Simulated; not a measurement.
**Bi2Rh: from the start to rest**

The start is Bi2Rh, a database entry, slightly rescaled. Where does it settle when we relax cell and atoms at 5 GPa, and what is it like there?

Method: DFT, r2SCAN, no spin polarisation, plane waves, PAW.

### Step 1. The system as given

Cell: a = 6.820 Å, b = 7.110 Å, c = 7.147 Å, α = 104.76°, β = 100.73°, γ = 105.79°. Nearest neighbours (Å) of the first eight atoms: Bi1: 4 Rh at 2.82 to 2.87; Bi2: 4 Rh at 2.82 to 2.87; Bi3: 4 Rh at 2.81 to 2.91; Bi4: 4 Rh at 2.81 to 2.91; Bi5: 3 Rh at 2.86 to 2.89; Bi6: 3 Rh at 2.86 to 2.89; Bi7: 3 Rh at 2.74 to 2.86; Bi8: 3 Rh at 2.74 to 2.86.

As a file:

```xyz
12
Lattice="6.8197 0.0000 0.0000 -1.9347 6.8417 0.0000 -1.3307 -2.2687 6.6459" Properties=species:S:1:pos:R:3 pbc="T T T"
Bi    0.3440    4.6912    0.0521
Bi    3.2103   -0.1181    6.5938
Bi   -0.0054   -1.0272    6.3311
Bi    3.5597    5.6002    0.3148
Bi    1.1190   -0.6657    3.2164
Bi    2.4353    5.2387    3.4295
Bi    0.0795    2.6861    3.0689
Bi    3.4748    1.8870    3.5770
Rh    0.3243    4.4112    5.1936
Rh    3.2300    0.1619    1.4523
Rh    1.1816    1.3803    5.2138
Rh    2.3727    3.1927    1.4321
```

It starts from an earlier solution of the starting cell (checkpoint.read).

### Step 2. The relaxation

input.yaml

```yaml
crystal:
  lattice:
    - [6.81973016, 0.0, 0.0]
    - [-1.9347179, 6.84170743, 0.0]
    - [-1.33071211, -2.26866521, 6.6458943]
  atoms:
    - { symbol: Bi, position: [0.24723, 0.68827, 0.00784] }
    - { symbol: Bi, position: [0.75277, 0.31173, 0.99216] }
    - { symbol: Bi, position: [0.23212, 0.16575, 0.95263] }
    - { symbol: Bi, position: [0.76788, 0.83425, 0.04737] }
    - { symbol: Bi, position: [0.27644, 0.06318, 0.48397] }
    - { symbol: Bi, position: [0.72356, 0.93682, 0.51603] }
    - { symbol: Bi, position: [0.25658, 0.54572, 0.46177] }
    - { symbol: Bi, position: [0.74342, 0.45428, 0.53823] }
    - { symbol: Rh, position: [0.45646, 0.90388, 0.78148] }
    - { symbol: Rh, position: [0.54354, 0.09612, 0.21852] }
    - { symbol: Rh, position: [0.45738, 0.46189, 0.78452] }
    - { symbol: Rh, position: [0.54262, 0.53811, 0.21548] }
kpoints:
  mp_grid: { grid: [3, 3, 3], shift: [0.5, 0.5, 0.0] }
magnetization:
  spin_polarized: false
scf:
  occupations: { method: fermi_dirac }
  lower_state_search: "off"
hamiltonian:
  pseudopotentials: { kind: paw }
  xc: r2scan
basis:
  ecutwfc: 500
  fft_grid_basis: typed
relax:
  max_steps: 40
  cell: { p_target: 5.0 }
output:
  forces: true
  stress: true
  eigenvalues: true
  populations: true
  elf: true
  write_potential: true
  volumetric_format: npy
  dos:
    e_range: [-12, 8]
    de: 0.05
    projected: { site_lists: { Bi: [Bi], Rh: [Rh] } }
  bader: false
checkpoint:
  read: saved_state
```

Started as:

```bash
$ dft run input.yaml --threads 2 --pin off --max-ram 2560MiB --backend cpu --events-out ev --progress --plain --runs-dir out
```

Standard output, cut to the lines that bear on the results:

```text
Warning: RAYON_NUM_THREADS=2 ignored (pool sized by the plan → 2); use --threads N
[...]
Pseudopotentials: kind: paw
Pseudopotential: Bi, paw, valence charge 15, recommended cutoff 500 eV (meta_gga), Bi.paw
Pseudopotential: Rh, paw, valence charge 17, recommended cutoff 500 eV (meta_gga), Rh.paw
Functional definition: r2SCAN
[...]
Crystal: 12 atoms, lattice volume = 310.088 Å³
Basis set: ecut = 500 eV, 7849 PW (Γ), exchange–correlation on 200×216×216 points (64 copies of the dense FFT grid, shifted against one another)
Bands: 113, of which v1, the nominal top of the filled ones, is band 94 counted from 1 (93 counted from 0)
Symmetry: 2 space group operations
Space group: P-1 (ITA 2), of the structure as read, at distance tolerance 6.8e-5 Å
k-points: 14 of 27
[...]
SCF iter   1: F=-124951.988323 eV  HF=-124951.947357 eV  |F-HF|=4.10e-2  |Δ(HF+E_count)|=         —  Δρ=1.70e-3  dr2=9.00e-4  dr2_τ=2.97e-3  ethr=5.32e-7  ⟨swp⟩=3.8  Hψ=10635  notcnv=0
[...]
relax step   1: F+E_penalty+E_count = -124951.98969064 eV  Δ(F+E_penalty+E_count) = +0.000e0 eV  max|allowed force component| = 5.578e-1 eV/Å  Δτ_max = 0.0000 Å  P = -1.667 GPa  Ω = 310.088 Å³  (7 SCF iters, dr2 threshold 1.00e-7 eV, accepted)
[...]
relax step   6: F+E_penalty+E_count = -124951.75058284 eV  Δ(F+E_penalty+E_count) = -2.046e-3 eV  max|allowed force component| = 6.601e-3 eV/Å  Δτ_max = 0.0086 Å  P = +4.998 GPa  Ω = 287.666 Å³  energy of the carried Pulay correction = +4.839e-3 eV  (7 SCF iters, dr2 threshold 6.73e-8 eV, accepted)
[...]
relax step   7: F+E_penalty+E_count = -124951.74922430 eV  Δ(F+E_penalty+E_count) = +1.359e-3 eV  max|allowed force component| = 4.638e-3 eV/Å  Δτ_max = 0.0031 Å  P = +5.001 GPa  Ω = 287.619 Å³  energy of the carried Pulay correction = +4.850e-3 eV  (7 SCF iters, dr2 threshold 7.80e-9 eV, accepted)
[...]
SCF iter   3: F=-124951.745422 eV  HF=-124951.745423 eV  |F-HF|=3.12e-7  |Δ(HF+E_count)|=   9.36e-8  Δρ=1.07e-5  dr2=3.70e-7  dr2_τ=3.36e-8  ethr=3.12e-10  ⟨swp⟩=2.0  Hψ=2901  notcnv=0
```

### Step 3. The log goes on

Output, continued:

```text
SCF iter   4: F=-124951.745422 eV  HF=-124951.745422 eV  |F-HF|=1.55e-8  |Δ(HF+E_count)|=   6.60e-8  Δρ=2.58e-6  dr2=1.80e-8  dr2_τ=6.20e-10  ethr=1.97e-10  ⟨swp⟩=2.0  Hψ=1957  notcnv=0
SCF iter   5: F=-124951.745422 eV  HF=-124951.745422 eV  |F-HF|=5.09e-10  |Δ(HF+E_count)|=   7.06e-9  Δρ=6.84e-7  dr2=1.14e-9  dr2_τ=6.45e-11  ethr=9.60e-12  ⟨swp⟩=2.0  Hψ=2674  notcnv=0
SCF iter   6: F=-124951.745422 eV  HF=-124951.745422 eV  |F-HF|=7.28e-11  |Δ(HF+E_count)|=  5.82e-11  Δρ=1.80e-7  dr2=1.64e-10  dr2_τ=7.24e-12  ethr=1.00e-12  ⟨swp⟩=2.0  Hψ=2675  notcnv=0
SCF iter   7: F=-124951.745422 eV  HF=-124951.745422 eV  |F-HF|=4.37e-11  |Δ(HF+E_count)|=  4.37e-11  Δρ=4.18e-8  dr2=3.44e-12  dr2_τ=3.39e-13  ethr=1.00e-12  ⟨swp⟩=7.5  Hψ=7929  notcnv=0
SCF 8 converged in 7 iterations: F = -124951.745422 eV  dr2 = 3.44e-12
relax step   8: F+E_penalty+E_count = -124951.74542243 eV  Δ(F+E_penalty+E_count) = +3.802e-3 eV  max|allowed force component| = 4.433e-3 eV/Å  Δτ_max = 0.0000 Å  P = +4.986 GPa  Ω = 287.619 Å³  stress off target by 2.69e-2 GPa  SCF on the basis re-selected at this cell (its energy is not comparable with the rows above)  (7 SCF iters)
basis re-selected at this cell: Δ(F+E_penalty+E_count) = +3.802e-3 eV, ΔP = -0.015 GPa vs the last step (what re-selecting the basis moved, of the pressure what is left beyond the Pulay correction that the steps carried, after the strain that the cell walked since its last selection, with what the two solves' SCF thresholds leave and, on support functions, any second-order correction that the steps lacked; it is no measure of the basis error at this ecutwfc). This SCF's stress stands 2.69e-2 GPa from its target on what of the cell is left free (relax.cell.stress_tol is 5.00e-2 GPa) and its largest allowed force component is 4.43e-3 eV/Å (relax.f_tol is 1.00e-2 eV/Å): within both
SCF converged after 7 iterations
Free energy (F): -124951.745422 eV
Harris-Foulkes:  -124951.745422 eV  (|F-HF|=4.37e-11)
Internal energy: -124951.648256 eV  (E = F + TS)
E sigma→0 (E₀):  -124951.696839 eV
Entropy (-TS):   -0.097166 eV (-8.097 meV/atom)
Fermi energy:    14.366720 eV
--- Per-component energies (eV) ---
  E_band       = -1325.579530
  E_kinetic    = 4732.496292
  E_local      = -22055.123201  (includes V_loc(G=0)·N_el)
  E_nonlocal   = 5925.616997
  E_hartree    = 7950.327458
  E_xc         = -1998.234950
  E_vxc        = -2515.774287  (∫ρ·V_xc dr)
  E_paw        = -99940.805392  (= ΣΔE_a)
  E_vpaw       = -3485.840310  (= ΣTr[D̂ρ^β])
  E_aug_tail   = 0.000339  (compensation charges beyond the density's cutoff)
  E_vtau       = 172.389683  (kinetic-family band-sum trace: ∫τ·v_τ [+ j·A + Jᵃ·Aᵃ] dr)
  E_ewald      = -19571.450338
  E_core_change = 5.524540  (= ΣΔE_core)
  E_smearing   = -0.097166  (= −TS)
  E_closure    = -0.000000  (closes the sum)
  Σ components = -124951.745422   (vs F -124951.745422, Δ=0.00e0)
--- Forces (eV/Å), atoms counted from 1 ---
  atom   1  Bi     0.00226816     0.00153702     0.00151643
  atom   2  Bi    -0.00226816    -0.00153702    -0.00151643
  atom   3  Bi     0.00267839     0.00094420     0.00060186
  atom   4  Bi    -0.00267839    -0.00094420    -0.00060186
  atom   5  Bi     0.00163229     0.00092699    -0.00004786
  atom   6  Bi    -0.00163229    -0.00092699     0.00004786
  atom   7  Bi     0.00193268    -0.00094816     0.00169215
  atom   8  Bi    -0.00193268     0.00094816    -0.00169215
  atom   9  Rh     0.00046456     0.00246324    -0.00230234
  atom  10  Rh    -0.00046456    -0.00246324     0.00230234
  atom  11  Rh    -0.00076756    -0.00061744    -0.00443348
  atom  12  Rh     0.00076756     0.00061744     0.00443348
  max |Σ_I F_I| component: 0.00e0 eV/Å
--- Stress (GPa, compression-positive) ---
        4.975076      -0.002482      -0.005629
       -0.002482       4.988154      -0.000748
       -0.005629      -0.000748       4.994426
  P = ⅓ Tr σ = 4.9859 GPa (49.859 kbar)
--- Band table (eV; the first three rows and the last of 14) ---
  k-point 0: bands = ["-66.0457", "-66.0393", "-66.0353", "-66.0304", "-33.3399", "-33.3301", "-33.2479", "-33.2329", "-33.2122", "-33.1969", "-33.1617", "-33.1599", "-33.1251", "-33.1154", "-33.1113", "-33.1035", "-9.3742", "-9.3705", "-9.3631", "-9.3601", "-9.3268", "-9.3247", "-9.3136", "-9.3047", "-9.3032", "-9.3007", "-9.2968", "-9.2791", "-9.2751", "-9.2744", "-9.2614", "-9.2570", "-9.2557", "-9.2514", "-9.2431", "-9.2382", "-9.2347", "-9.2229", "-9.2137", "-9.2121", "-9.1970", "-9.1904", "-9.1869", "-9.1807", "-9.1793", "-9.1642", "-9.1580", "-9.1510", "-9.1373", "-9.1325", "-9.1297", "-9.1206", "-9.1041", "-9.0953", "-9.0933", "-9.0704", "0.6162", "2.2926", "2.5068", "2.6473", "3.2366", "3.6720", "3.8883", "4.2473", "8.4170", "8.8020", "8.9460", "9.4198", "9.5152", "9.6654", "9.7769", "10.6314", "10.7841", "10.9079", "11.1184", "11.3250", "11.4538", "11.5590", "11.7043", "11.7326", "11.8547", "11.9292", "12.0523", "12.1634", "12.3062", "12.5092", "12.6485", "12.6974", "12.8148", "12.9835", "13.1052", "13.2833", "13.5335", "13.7110", "14.8790", "15.9976", "16.0697", "16.3460", "16.6729", "17.1817", "17.1995", "17.4368", "17.5518", "17.8112", "18.0354", "18.4772", "18.5515", "18.7601", "20.0145", "20.0787", "20.1022", "20.7189", "21.1690"]
  k-point 1: bands = ["-66.0457", "-66.0393", "-66.0353", "-66.0304", "-33.3394", "-33.3298", "-33.2484", "-33.2325", "-33.2122", "-33.1975", "-33.1617", "-33.1598", "-33.1250", "-33.1154", "-33.1114", "-33.1035", "-9.3741", "-9.3661", "-9.3634", "-9.3594", "-9.3241", "-9.3215", "-9.3132", "-9.3078", "-9.2973", "-9.2951", "-9.2924", "-9.2839", "-9.2792", "-9.2711", "-9.2671", "-9.2640", "-9.2564", "-9.2542", "-9.2483", "-9.2339", "-9.2271", "-9.2197", "-9.2135", "-9.2078", "-9.2022", "-9.1981", "-9.1872", "-9.1796", "-9.1770", "-9.1642", "-9.1535", "-9.1465", "-9.1414", "-9.1333", "-9.1310", "-9.1248", "-9.1054", "-9.0962", "-9.0915", "-9.0751", "1.1698", "1.5996", "2.2561", "2.6337", "3.4032", "3.5373", "3.8695", "4.2859", "8.7399", "9.4119", "9.4583", "9.5456", "9.7124", "9.7557", "10.2049", "10.3549", "10.5605", "10.8094", "10.9176", "11.0470", "11.2854", "11.3734", "11.6482", "11.8644", "11.9031", "11.9671", "12.0556", "12.2214", "12.3910", "12.3997", "12.5751", "12.7179", "12.7608", "13.0111", "13.1092", "13.3970", "13.4443", "13.5212", "14.7213", "15.0588", "15.3164", "16.0921", "16.5297", "16.7862", "17.2395", "17.2818", "17.9126", "17.9868", "18.2171", "18.5109", "18.7478", "19.1792", "19.9053", "20.0117", "20.3671", "20.8350", "21.6416"]
  k-point 2: bands = ["-66.0457", "-66.0393", "-66.0353", "-66.0304", "-33.3396", "-33.3296", "-33.2483", "-33.2327", "-33.2123", "-33.1975", "-33.1617", "-33.1598", "-33.1250", "-33.1154", "-33.1113", "-33.1036", "-9.3736", "-9.3710", "-9.3626", "-9.3537", "-9.3328", "-9.3222", "-9.3157", "-9.3018", "-9.3004", "-9.2989", "-9.2880", "-9.2851", "-9.2773", "-9.2716", "-9.2633", "-9.2566", "-9.2562", "-9.2504", "-9.2461", "-9.2344", "-9.2298", "-9.2185", "-9.2140", "-9.2112", "-9.2047", "-9.1931", "-9.1909", "-9.1879", "-9.1770", "-9.1665", "-9.1539", "-9.1465", "-9.1406", "-9.1323", "-9.1307", "-9.1219", "-9.1053", "-9.0954", "-9.0912", "-9.0750", "0.7763", "2.1649", "2.5970", "2.8385", "3.0068", "3.2074", "4.0559", "4.1202", "8.7223", "8.8149", "9.1205", "9.3039", "9.5193", "9.8286", "10.0852", "10.5368", "10.8133", "10.9906", "11.0195", "11.2606", "11.4192", "11.5770", "11.6444", "11.7293", "11.9201", "12.1725", "12.2003", "12.3271", "12.3734", "12.5015", "12.5809", "12.7076", "12.7517", "13.0355", "13.2231", "13.4568", "13.7737", "14.0722", "15.1671", "15.2538", "15.8071", "16.0404", "16.1961", "16.2898", "16.7274", "17.2009", "17.6749", "17.9630", "18.0097", "18.2574", "18.3620", "18.6089", "18.9491", "19.4006", "19.6665", "20.5966", "20.9922"]
  k-point 13: bands = ["-66.0455", "-66.0399", "-66.0346", "-66.0307", "-33.3390", "-33.3303", "-33.2445", "-33.2364", "-33.2084", "-33.1961", "-33.1644", "-33.1621", "-33.1243", "-33.1172", "-33.1096", "-33.1044", "-9.3656", "-9.3550", "-9.3446", "-9.3376", "-9.3229", "-9.3168", "-9.3116", "-9.3041", "-9.2986", "-9.2934", "-9.2834", "-9.2826", "-9.2740", "-9.2664", "-9.2610", "-9.2552", "-9.2463", "-9.2434", "-9.2403", "-9.2346", "-9.2303", "-9.2203", "-9.2099", "-9.2071", "-9.2030", "-9.1971", "-9.1836", "-9.1805", "-9.1768", "-9.1713", "-9.1681", "-9.1607", "-9.1567", "-9.1487", "-9.1343", "-9.1304", "-9.1254", "-9.1211", "-9.0972", "-9.0881", "1.7335", "1.9125", "2.4645", "2.5457", "2.7605", "2.9421", "3.2571", "3.9451", "9.4893", "9.7918", "9.9831", "10.0532", "10.1605", "10.2702", "10.4454", "10.5718", "10.6329", "10.8404", "10.9161", "11.0690", "11.2549", "11.4573", "11.5733", "11.6647", "11.7048", "11.7432", "11.9834", "12.2416", "12.4022", "12.5026", "12.7119", "12.7743", "13.1259", "13.3885", "13.4595", "13.5620", "14.0136", "14.2146", "14.6869", "14.8285", "15.2194", "15.4350", "15.5686", "15.7774", "16.0909", "16.2034", "16.7415", "17.3406", "17.3784", "17.6514", "18.2022", "18.9457", "19.6862", "19.9828", "20.3855", "20.5442", "20.9340"]
--- Relaxed structure (7 steps of the walk, 6 accepted, 1 SCFs on fresh bases) ---
  F+E_penalty+E_count = -124951.74542243 eV   max|allowed force component| = 4.433e-3 eV/Å   (the final SCF, on the basis selected at the relaxed cell)
  cell:  # Å, volume = 287.6194 Å³
    - [6.6219770803226625, -0.010475209586818046, -0.0023325252151272786]
    - [-1.8891254650390645, 6.696839311247856, -0.00010541126436817093]
    - [-1.2909135491957, -2.218343664522056, 6.48936160784395]
  atoms:
    - { symbol: Bi, position: [0.24370181038901034, 0.6874692668272324, 0.006387661651301571] }
    - { symbol: Bi, position: [0.7562981896109897, 0.3125307331727676, 0.9936123383486983] }
    - { symbol: Bi, position: [0.2300588751451798, 0.16594211571289172, 0.9527112894277985] }
    - { symbol: Bi, position: [0.76994112485482, 0.8340578842871084, 0.0472887105722014] }
    - { symbol: Bi, position: [0.2717842811975938, 0.0605360496305454, 0.4815611387154812] }
    - { symbol: Bi, position: [0.7282157188024061, 0.9394639503694544, 0.5184388612845187] }
    - { symbol: Bi, position: [0.252206420203283, 0.5444346189592097, 0.4596488539723685] }
    - { symbol: Bi, position: [0.747793579796717, 0.4555653810407903, 0.5403511460276315] }
    - { symbol: Rh, position: [0.4545484665992512, 0.905168898061153, 0.780010899135862] }
    - { symbol: Rh, position: [0.5454515334007487, 0.0948311019388472, 0.2199891008641379] }
    - { symbol: Rh, position: [0.45472769697117754, 0.4588599781762105, 0.7830571257319752] }
    - { symbol: Rh, position: [0.5452723030288223, 0.5411400218237895, 0.21694287426802475] }
--- Löwdin populations: 12 sites ---
  site symbol       q [e]
     0     Bi     14.8956
     1     Bi     14.8956
     2     Bi     14.8800
     3     Bi     14.8800
     4     Bi     14.9232
     5     Bi     14.9232
     6     Bi     14.9077
     7     Bi     14.9077
     8     Rh     17.0109
     9     Rh     17.0109
    10     Rh     17.0119
    11     Rh     17.0119
  spilling = 0.003945 (of n_electrons = 188.000000)
```

It took 3.9 min on 2 threads of Intel Xeon at 2.60GHz (Ice Lake), shared host; peak memory 1.6 GiB.

Step by step:

| step | energy from step 1 (eV/cell) | largest force component (eV/Å) | pressure (GPa) | volume (Å³) |
| --- | --- | --- | --- | --- |
| 1 | 0.0000 | 0.5578 | -1.67 | 310.09 |
| 2x | 1.3843 | 1.0850 | 14.95 | 269.82 |
| 3 | 0.1225 | 0.1005 | 3.53 | 292.07 |
| 4 | 0.2650 | 0.0675 | 4.96 | 287.02 |
| 5 | 0.2412 | 0.0328 | 4.99 | 287.61 |
| 6 | 0.2391 | 0.0066 | 5.00 | 287.67 |
| 7 | 0.2405 | 0.0046 | 5.00 | 287.62 |
| 8 | 0.2443 | 0.0044 | 4.99 | 287.62 |

Step 1 is the start. Step 8 repeats the geometry before on a plane-wave basis chosen anew for that cell, so the energy can jump there without any move; the table keeps such jumps. 1 step was tried and not accepted (marked x).

| input's cell | before | after | change |
| --- | --- | --- | --- |
| a (Å) | 6.820 | 6.622 | -2.9 % |
| b (Å) | 7.110 | 6.958 | -2.1 % |
| c (Å) | 7.147 | 6.978 | -2.4 % |
| α (°) | 104.76 | 104.82 | +0.06° |
| β (°) | 100.73 | 100.65 | -0.08° |
| γ (°) | 105.79 | 105.84 | +0.05° |
| volume (Å³/atom) | 25.84 | 23.97 | -7.2 % |

The largest move, 0.03 Å, apart from the change of the cell, is shared by several atoms, Bi5 among them.

At a target of 5 GPa the walk lowers the enthalpy E + PV, so the energy alone may rise.

### Step 4. Total and projected density of states

States per cell by energy window, from dos.tsv and pdos.tsv (tetrahedra; eV from the Fermi level):

| from | to | total | Bi p | Rh d |
| --- | --- | --- | --- | --- |
| -4.5 | -4.0 | 4.07 | 2.06 | 1.69 |
| -4.0 | -3.5 | 4.78 | 1.80 | 2.67 |
| -3.5 | -3.0 | 6.78 | 2.16 | 4.22 |
| -3.0 | -2.5 | 7.80 | 2.16 | 5.28 |
| -2.5 | -2.0 | 8.35 | 2.13 | 5.75 |
| -2.0 | -1.5 | 7.25 | 1.72 | 5.10 |
| -1.5 | -1.0 | 4.59 | 1.76 | 2.52 |
| -1.0 | -0.5 | 4.63 | 2.02 | 2.32 |
| -0.5 | 0.0 | 2.38 | 1.26 | 0.94 |
| 0.0 | 0.5 | 1.43 | 0.84 | 0.44 |
| 0.5 | 1.0 | 2.96 | 1.74 | 0.91 |
| 1.0 | 1.5 | 3.11 | 1.99 | 0.79 |
| 1.5 | 2.0 | 3.43 | 2.33 | 0.74 |
| 2.0 | 2.5 | 2.73 | 1.89 | 0.53 |
| 2.5 | 3.0 | 3.14 | 2.23 | 0.53 |
| 3.0 | 3.5 | 3.28 | 2.43 | 0.48 |

### Step 5. How the electrons are shared

By element, from the tables in the log (a charge is positive for electrons lost): Löwdin charges also hold the electrons that the projection spills.

| element | atoms | Löwdin charge (e) |
| --- | --- | --- |
| Bi | 8 | +0.08 to +0.12 |
| Rh | 4 | -0.01 |

The Löwdin projection spills 0.4 % of the electrons and depends on the orbitals chosen; where it disagrees with Bader's partition, neither is an observable.

### Step 6. Maps of the fields

Maps in the plane spanned by b and c at height 0.244 along a (axes of the input's cell), one cell: b runs left to right (21 points from zero), c bottom to top (21 points), 105° apart. Inside the augmentation spheres the fields are the smooth ones.

Valence density. Ten steps from '0' (0.05 e/Å³) to '9' (7.84 e/Å³), finer at the low end (step k begins (100^(k/10) - 1)/99 of the way up):
```
368999632124689974212
368997531123577643212
357775321122344432112
234443222222222222222
222222222221111122222
122221122221111122221
222222122222222222212
344432212233433222122
677642212346764321124
899853212478985321236
999842123689986311247
998632124799985211247
776421013688863101246
443210013456532100134
222100012333321000122
110000001121111111111
000111111111112222111
011222211111234554211
123454421112357875321
235787532113589986321
247999642123699986311
```

ELF. Ten even steps from '0' (0.06) to '9' (0.47):
```
783022875467830178645
783016875467876887646
788678774467777776446
777777754456767765446
666666544444455444445
554455434444444444434
666666434456666544345
788877545777777765468
877888767888888876688
401688667872158776788
010697567821038765787
103996368810059743897
769983169952598612899
999950169999997201699
887410048999873101368
543100124676533443234
222344422333357887532
235788753223689998752
367899874226896579852
579757975247950039753
686002875357813039744
```

Atoms within 0.2 Å of the plane, in fractions of b and c: Bi at (0.69, 0.01), Bi at (0.17, 0.95), Bi at (0.06, 0.48), Bi at (0.54, 0.46).

At the density minimum on some short contacts:

| contact | length (Å) | minimum at (fraction) | density (e/Å³) | ELF |
| --- | --- | --- | --- | --- |
| Bi7–Rh11 | 2.693 | 0.50 | 0.429 | 0.38 |
| Rh11–Rh12 | 2.848 | 0.50 | 0.297 | 0.26 |
| Bi3–Bi5 | 3.262 | 0.50 | 0.191 | 0.26 |

### Step 7. Summary of results

| quantity | value |
| --- | --- |
| moves | 5 |
| largest move | 0.03 Å (Bi5) |
| space group (0.01 Å), before / after | P-1 / P-1 |
| cell | a = 6.622 Å, b = 6.958 Å, c = 6.978 Å, α = 104.82°, β = 100.65°, γ = 105.84° |
| volume | 23.97 Å³/atom (-7.2 %) |
| pressure at the end | 4.99 GPa |
| character | metal |
| density of states, mean within 0.25 eV of the Fermi level | 1.8 per eV per cell |

The volume shrank by 7.2 %, and the largest move of an atom is 0.03 Å apart from the change of the cell. Bands cross the Fermi level: a metal; within 0.25 eV of the Fermi level the density of states averages 1.8 per eV per cell, mostly Bi p (58 %) and Rh d (32 %), but it varies sharply: 0.6 at the Fermi level itself, on this mesh.

Caveats: the k mesh is coarse for a cell without a gap.
